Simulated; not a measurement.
The system is TlBiSe2.

```
CELL_PARAMETERS angstrom
2.14116 1.23620 7.58498
-2.14116 1.23620 7.58498
0.00000 -2.47240 7.58498
ATOMIC_POSITIONS crystal
Bi 0.00000 0.00000 0.00000
Tl 0.50000 0.50000 0.50000
Se 0.26120 0.26120 0.26120
Se 0.73880 0.73880 0.73880
```

The cell comes from a database or a generator and needn't be the stable form of this composition.

```yaml
Program: an electronic-structure code
Task: relaxation of cell and atoms
Functional: RPBE
Dispersion: D4
Potentials_or_basis: built-in PAW
Cutoff: "420 eV (not typed: the program's choice for these potentials)"
k_mesh: 7 × 7 × 7
Occupations: fermi-dirac, width 0.05 eV
Spin: no spin polarisation
```

At the start: volume 30.12 Å³/atom.

**Question.** Where does the relaxation end?

**Answer.** It ends after 8 steps and the volume is 31.82 Å³/atom (+5.7 %); space group R-3m (No. 166, to 0.05 Å).

The path:
```csv
step,energy change (eV),largest force (eV/Å),volume (Å³)
1,0.0000,0.7511,120.46
2,-0.1749,0.7879,128.59
3,-0.2335,0.2836,129.05
4,-0.2386,0.5833,127.01
5,-0.2500,0.0709,127.70
6,-0.2508,0.0192,127.38
7,-0.2509,0.0005,127.27
8,-0.2517,0.0007,127.27
```

Final structure:
```
Bi Tl Se
1.0
     2.13659    1.23356    8.04832
    -2.13659    1.23356    8.04832
     0.00000   -2.46713    8.04832
Bi Tl Se
1 1 2
Direct
  0.00000 0.00000 0.00000
  0.50000 0.50000 0.50000
  0.26693 0.26693 0.26693
  0.73307 0.73307 0.73307
```

Caveat: the plane-wave basis is chosen anew once the cell has moved, so the energies of steps on either side of that aren't comparable; the PAW data sets come from PBE, with cores solved anew for the run's functional, which leaves a small shift of forces and pressure.

Run time: the RPBE+D4 cell relaxation behind this (4 atoms in its input) needed 54 s (wall time) on 2 threads of Arm Neoverse V1, with a peak memory of 0.51 GiB. Command: `dft run input.yaml --threads 2 --pin off --max-ram 5632MiB --backend cpu --events-out ev --progress --plain --runs-dir out`. The host was shared, and the program was a development build.
